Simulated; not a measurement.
The system is CaC2.

```xyz
3
Lattice="-1.8949 2.4433 2.6801 1.8949 -2.4433 2.6801 1.8949 2.4433 -2.6801" Properties=species:S:1:pos:R:3 pbc="T T T"
Ca    0.0000    0.0000    0.0000
C     0.0000    0.6292    2.6801
C     1.8949    1.8141    0.0000
```

The cell comes from a database or a generator and needn't be the stable form of this composition.

- Program: an electronic-structure code
- Task: single point
- Functional: PBE
- Potentials or basis: built-in PAW
- Cutoff: 420 eV (not typed: the program's choice for these potentials)
- k mesh: 9 × 9 × 9
- Occupations: fermi-dirac, width 0.05 eV
- Spin: no spin polarisation

On this cell: pressure -0.2 GPa; largest force 0.099 eV/Å; band gap on the k mesh 2.40 eV, indirect (least direct gap 2.65 eV).

The same run follows on a disturbed copy (atoms moved at random, drawn with an rms of 0.05 Å):

```
CELL_PARAMETERS angstrom
-1.89488 2.44326 2.68013
1.89488 -2.44326 2.68013
1.89488 2.44326 -2.68013
ATOMIC_POSITIONS crystal
Ca 0.00283 0.00836 0.00681
C 0.65475 0.49921 0.13951
C 0.37007 0.49251 0.86554
```

Problem. What changes?

Solution. The energy moves by +96.2 meV/atom; pressure -6.6 GPa; largest force 5.600 eV/Å; band gap on the k mesh 2.01 eV, indirect (least direct gap 2.02 eV).

Forces on the atoms (eV/Å):
```
Ca  -0.202  0.164  0.008
C    0.158 -5.591 -0.276
C    0.044  5.426  0.267
```

Stress tensor (GPa, compression positive):
```
  1.57  -0.13   0.01
 -0.13 -21.60  -0.60
  0.01  -0.60   0.20
```

Caveats: odd divisions of the mesh miss points on the zone boundary, where band edges often lie, so the gap on the mesh can be too wide.

A k mesh can miss the band edges.

Of two timed runs behind this (PBE single point; inputs of 3 atoms), the shorter took 1.4 s of wall time and the longer 5.2 s, on 2 threads of Intel Xeon Platinum 8581C (Emerald Rapids). Launch command: `dft run input.yaml --threads 2 --pin off --max-ram 5120MiB --backend cpu --events-out ev --progress --plain --runs-dir out`. The hosts were shared with other jobs. The program was a development build.
